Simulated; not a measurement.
The system is Ga.

```
Ga
1.0
     2.77842    0.00000    0.00000
     0.00000    3.28161    0.00000
    -1.34343    0.00000    3.99027
Ga
2
Cartesian
  -0.6607 2.4612 3.0732
  2.0957 0.8204 0.9171
```

This isn't the form of Ga at room conditions, which is orthorhombic.

Base run:

| Property | Result |
| --- | --- |
| Program | unnamed code |
| Functional | r2SCAN |
| Potentials or basis | all-electron LAPW, scalar-relativistic |
| Cutoff | 251 eV |
| Density cutoff | 1003 eV |
| Basis error allowed | 0.001 eV/atom |
| k mesh | 10 × 8 × 7 |
| Occupations | fermi-dirac, width 0.05 eV |
| Spin | no spin polarisation |

Its results: pressure -0.1 GPa; largest force 0.054 eV/Å.

**Question.** The run is repeated on the same cell with these changes: functional from r2SCAN to LDA. What comes out?

**Answer.** Pressure -2.7 GPa; largest force 0.065 eV/Å.

Not every run made on this cell is shown here.

Wall-clock times with 2 atoms in the input: LDA band structure, 19 s; r2SCAN band structure, 23 s. They ran on one thread of Intel Xeon 6975P-C (Granite Rapids). The times give a sense of scale, and aren't a controlled comparison. The hosts were shared with other jobs. The program was a development build.
